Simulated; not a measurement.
**BaIF: short molecular dynamics at 450 K**

The calculation used DFT PBE, scalar-relativistic, plane waves, PAW. Cutoff 420 eV, shifted (0.5, 0.0, 0.5 steps) 2×1×2 k-points, Fermi–Dirac smearing of 0.039 eV. The mesh is coarse. Spin–orbit coupling is left out, which matters for the heavy elements here. No spin polarisation.

18 atoms, starting at 1.01 times the perfect crystal's volume (space group P4/nmm, the cell as given, not relaxed at this level); Nosé–Hoover thermostat at 450 K, fixed cell; 23 steps of 1 fs. The run is short and not equilibrated.

First frame:

```yaml
crystal:
  lattice:
    - [-4.66946, 4.66946, 0.00000]
    - [0.00000, 0.00000, -7.98845]
    - [-4.66946, -9.33892, 0.00000]
  atoms:
    - { symbol: Ba, position: [0.00000, 0.82960, 0.50000] }
    - { symbol: Ba, position: [0.33333, 0.82960, 0.16667] }
    - { symbol: Ba, position: [0.66667, 0.82960, 0.83333] }
    - { symbol: Ba, position: [0.50000, 0.17040, 0.50000] }
    - { symbol: Ba, position: [0.83333, 0.17040, 0.16667] }
    - { symbol: Ba, position: [0.16667, 0.17040, 0.83333] }
    - { symbol: I, position: [0.00000, 0.34780, 0.50000] }
    - { symbol: I, position: [0.33333, 0.34780, 0.16667] }
    - { symbol: I, position: [0.66667, 0.34780, 0.83333] }
    - { symbol: I, position: [0.50000, 0.65220, 0.50000] }
    - { symbol: I, position: [0.83333, 0.65220, 0.16667] }
    - { symbol: I, position: [0.16667, 0.65220, 0.83333] }
    - { symbol: F, position: [0.33333, 0.00000, 0.66667] }
    - { symbol: F, position: [0.66667, 0.00000, 0.33333] }
    - { symbol: F, position: [0.00000, 0.00000, 0.00000] }
    - { symbol: F, position: [0.16667, 0.00000, 0.33333] }
    - { symbol: F, position: [0.50000, 0.00000, 0.00000] }
    - { symbol: F, position: [0.83333, 0.00000, 0.66667] }
```

- Mean temperature over the second half: 379 K
- Mean pressure over the second half (kinetic part included): 1.6 GPa
- Mean potential energy above the perfect crystal (as given, at volume ratio 1; besides heat the difference comes from the crystal's own forces of up to 0.11 eV/Å and pressure of 1.8 GPa; its own run had another smearing, without effect beside its gap): 6 meV/atom
- Drift of the conserved energy over the run: 0.0043 meV/atom
- Mean-square drift of Ba from first to last step (mean shift of all atoms removed): 0.00 Å²
- Mean-square drift of F from first to last step (mean shift of all atoms removed): 0.02 Å²
- Mean-square drift of I from first to last step (mean shift of all atoms removed): 0.01 Å²

Pair distribution functions g(r), second half of the run, up to half the cell's height:

```tsv
r (Å)	Ba-F
2.45	0.0
2.55	3.1
2.65	13.6
2.75	18.6
2.85	2.6
2.95	0.0
3.05	0.0
```

Along the run (potential energy from its first value; pressure with the kinetic part):

| t (fs) | T (K) | ΔE_pot (meV/atom) | P (GPa) |
| --- | --- | --- | --- |
| 0.0 | 450 | 0.0 | 1.6 |
| 1.0 | 450 | 0.0 | 1.6 |
| 2.0 | 449 | 0.1 | 1.6 |
| 3.0 | 448 | 0.2 | 1.6 |
| 4.0 | 446 | 0.5 | 1.6 |
| 5.0 | 444 | 0.7 | 1.6 |
| 6.0 | 441 | 1.1 | 1.6 |
| 7.0 | 438 | 1.4 | 1.6 |
| 8.0 | 434 | 1.9 | 1.6 |
| 9.0 | 430 | 2.4 | 1.6 |
| 10.0 | 426 | 3.0 | 1.6 |
| 11.0 | 421 | 3.6 | 1.6 |
| 12.0 | 416 | 4.2 | 1.6 |
| 13.0 | 410 | 4.9 | 1.6 |
| 14.0 | 404 | 5.7 | 1.6 |
| 15.0 | 397 | 6.5 | 1.6 |
| 16.0 | 391 | 7.3 | 1.6 |
| 17.0 | 384 | 8.1 | 1.6 |
| 18.0 | 377 | 9.0 | 1.7 |
| 19.0 | 369 | 9.9 | 1.7 |
| 20.0 | 362 | 10.8 | 1.7 |
| 21.0 | 354 | 11.8 | 1.7 |
| 22.0 | 347 | 12.7 | 1.7 |
| 23.0 | 339 | 13.6 | 1.7 |

Cost: 1 run of about 8.1 core-minutes (earlier runs that led there not counted), on Arm Neoverse N1 (shared hosts).